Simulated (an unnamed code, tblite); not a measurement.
ScF₃: GFN2-xTB, run from Python

These are simulated results from tblite 0.8.0, not measurements. The cell began as a measured structure and was relaxed with r2SCAN in plane waves (unnamed code). All runs are without spin polarisation.

The symmetry is Pm-3m (No. 221, cubic); a = 4.030 Å in the conventional setting, 16.36 Å³ an atom. Sc has 6 F at 2.01 Å; F has 2 Sc at 2.01 Å.

tblite solves periodic systems at the zone centre alone, so the script builds a cluster of 3×3×3 conventional cells (108 atoms), which folds in a coarse mesh of k points.

The script, run.py:

```python
import json
from ase import Atoms
from ase.build import make_supercell
from ase.units import Bohr, GPa, Hartree
from tblite.interface import Calculator

atoms = Atoms(['Sc', 'F', 'F', 'F'],
              cell=[[4.029756, -0.0, 0.0], [-0.0, 4.029756, 0.0], [0.0, 0.0, 4.029756]],
              scaled_positions=[[0.0, -0.0, 0.0], [0.5, -0.0, 0.0], [0.0, 0.5, -0.0], [0.0, -0.0, 0.5]],
              pbc=True)
cluster = make_supercell(atoms, [[3, 0, 0], [0, 3, 0], [0, 0, 3]])
calc = Calculator('GFN2-xTB', cluster.numbers, cluster.positions / Bohr, lattice=cluster.cell[:] / Bohr, periodic=cluster.pbc)
calc.set('temperature', 0.02 / Hartree)
calc.set('max-iter', 150)
res = calc.singlepoint()
levels = res.get('orbital-energies') * Hartree
nv = round(res.get('orbital-occupations').sum() / 2)
cells = len(cluster) // len(atoms)
out = {'energy_per_cell': res.get('energy') * Hartree / cells, 'homo': levels[nv - 1], 'lumo': levels[nv],
       'stress': (-res.get('virial') * Hartree / cluster.get_volume() / GPa).tolist(), 'charges': res.get('charges')[:len(atoms)].tolist(), 'electrons': 2 * nv / cells}
json.dump(out, open('results.json', 'w'))
for key, value in out.items():
    print(key, value)
```

Command: `python run.py`.

Output:

```
------------------------------------------------------------
  cycle        total energy    energy error   density error
------------------------------------------------------------
      1     -414.9750510705  -4.1540123E+02   3.0667991E-01
      2     -419.0181596648  -4.0431086E+00   1.5639520E-01
      3     -419.2921786759  -2.7401901E-01   5.1366121E-02
      4     -419.4710773163  -1.7889864E-01   4.9041261E-02
      5     -419.5757904963  -1.0471318E-01   7.8936675E-03
      6     -419.5796380480  -3.8475518E-03   2.9943389E-03
      7     -419.5800947881  -4.5674006E-04   1.8901285E-04
      8     -419.5800961509  -1.3627798E-06   3.0337802E-05
      9     -419.5800961732  -2.2349184E-08   5.5911481E-06
------------------------------------------------------------

energy_per_cell -422.865035744855
homo -14.869052628420393
lumo -12.093281031629989
stress [[-0.12122614678440434, -9.837133087153624e-08, -9.83713540646353e-08], [-9.837133088298874e-08, -0.12122614678422457, -9.837134240280335e-08], [-9.837135405007152e-08, -9.837134242409849e-08, -0.12122614678420766]]
charges [1.18254832700716, -0.39418275604257413, -0.394182756042577, -0.3941827560425799]
electrons 24.0
```

The cycle table is in hartree for the whole cluster, and the lines after it are in eV (the energy for one cell). The printed stress is in GPa and positive in compression, and the pressure is its mean diagonal.

GFN2-xTB gives a gap of 2.78 eV. On the same cell, plane-wave PBE (unnamed code, 6×6×6 k points and the special points) gives a gap of 6.28 eV and r2SCAN a gap of 6.98 eV; on shared hosts these took about 2.4 and 5.6 core-seconds on the 4-atom cell. Semilocal gaps usually lie below measured ones. xTB was fitted to molecules, so gaps, charges and pressures of solids can be far off, and the gap also depends on the size of the cluster.

The same script was run on cells scaled at fixed shape and fractional coordinates:

```csv
volume (Å³/atom),energy (meV/atom),"pressure (GPa, positive in compression)",gap (eV)
14.40,29.6,5.54,2.88
15.38,6.2,2.26,2.82
16.36,0.0,-0.12,2.78
17.34,6.3,-1.86,2.73
18.32,21.9,-3.15,2.69
```

A Birch-Murnaghan fit puts the minimum at 16.30 Å³/atom, 0.3 % below the given cell, with a bulk modulus of 34.3 GPa at fixed shape.

xTB was fitted mostly to molecules, and a small cluster samples few k points, so gaps, pressures and kinks along a curve can be far from a solid's.
